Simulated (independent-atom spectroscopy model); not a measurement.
**Ion backscattering of CdSe₂O₅**

Material: CdSe₂O₅, density 4.884 g/cm³ (from a cell in the Crystallography Open Database). Calculated for a thin film: kinematic factor at the mean atomic weight, Rutherford cross section in the laboratory frame with L'Ecuyer screening, area = atoms × cross section. Energy loss, isotope splitting and nuclear resonances are left out, resolution is ideal, and atoms about as light as the ion give no peak.

Conditions: 0.2 MeV ¹H ions, scattering angle 165°.

```
energy (keV)  assignment  relative intensity  kinematic factor  cross section (b/sr)
       156.1           O                14.1            0.7805                  2.12
       190.2          Se               100.0            0.9511                  37.7
       193.1          Cd                98.1            0.9654                  73.9
```
